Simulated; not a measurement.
Hf3N4: moving Hf off its site

Hf3N4, R-3m, a = 3.385 Å, c = 24.947 Å. The structure is a Materials Project entry; whether it is the stable form wasn't checked. The program: PBEsol, PAW, 420 eV, Γ-centred 12×12×12 mesh on 7 atoms, Gaussian smearing 0.05 eV; no spin polarisation.

```yaml
crystal:
  lattice:
    - [1.69227, 0.97703, 8.31552]
    - [-1.69227, 0.97703, 8.31552]
    - [0.00000, -1.95407, 8.31552]
  atoms:
    - { symbol: Hf, position: [0.22228, 0.22228, 0.22228] }
    - { symbol: Hf, position: [0.77772, 0.77772, 0.77772] }
    - { symbol: Hf, position: [0.00000, 0.00000, 0.00000] }
    - { symbol: N, position: [0.62167, 0.62167, 0.62167] }
    - { symbol: N, position: [0.86762, 0.86762, 0.86762] }
    - { symbol: N, position: [0.13238, 0.13238, 0.13238] }
    - { symbol: N, position: [0.37833, 0.37833, 0.37833] }
```

Atom 1 (Hf) moves by x along the unit vector (0.000, 0.000, 1.000), with its periodic images; all else is held. y is the free energy of the cell over the start, F the force along the path summed over the moved atoms.

| x (Å) | y (meV) | F (eV/Å) |
| --- | --- | --- |
| -0.2000 | ? | ? |
| -0.1333 | 169.3 | 2.59 |
| -0.0667 | 41.6 | 1.26 |
| 0.0000 | 0.0 | 0.00 |
| 0.0667 | 40.5 | -1.21 |
| 0.1333 | 160.1 | -2.38 |
| 0.2000 | 356.7 | -3.51 |

Problem. Fit y = c2 x² + c3 x³ + c4 x⁴ to the energies of the other rows, give the force constant, and predict energy and force of the missing row.

Solution. Least squares on the rows shown. y = 9235.5 x² − 1947.6 x³ + 1794.5 x⁴. The force constant is 2 c2 = 18.5 eV/Å² (for all images moving together, not for a lone atom). The force −dy/dx at the missing row is 3.99 eV/Å (computed 4.05). At x = -0.2000 the fit asked for gives 387.9 meV. The run gave 389.7 meV, so the fit is 1.8 meV too low, a small miss on the scale of the series. The form still works here, 20 % of the fitted range beyond its end.

Spin–orbit coupling is left out, which can shift energies with elements as heavy as these.

Cost: 7 of the runs behind this (PBEsol single point; inputs of 7 atoms) took 36 to 96 s of wall time each (median 76 s), on 2 threads of Arm Neoverse V2 or Intel Xeon at 2.5 GHz (Skylake/Cascade Lake). Launch command: `dft run input.yaml --threads 2 --pin off --max-ram 5120MiB --backend cpu --events-out ev --progress --plain --runs-dir out`. The hosts were shared with other jobs. The program was a development build.
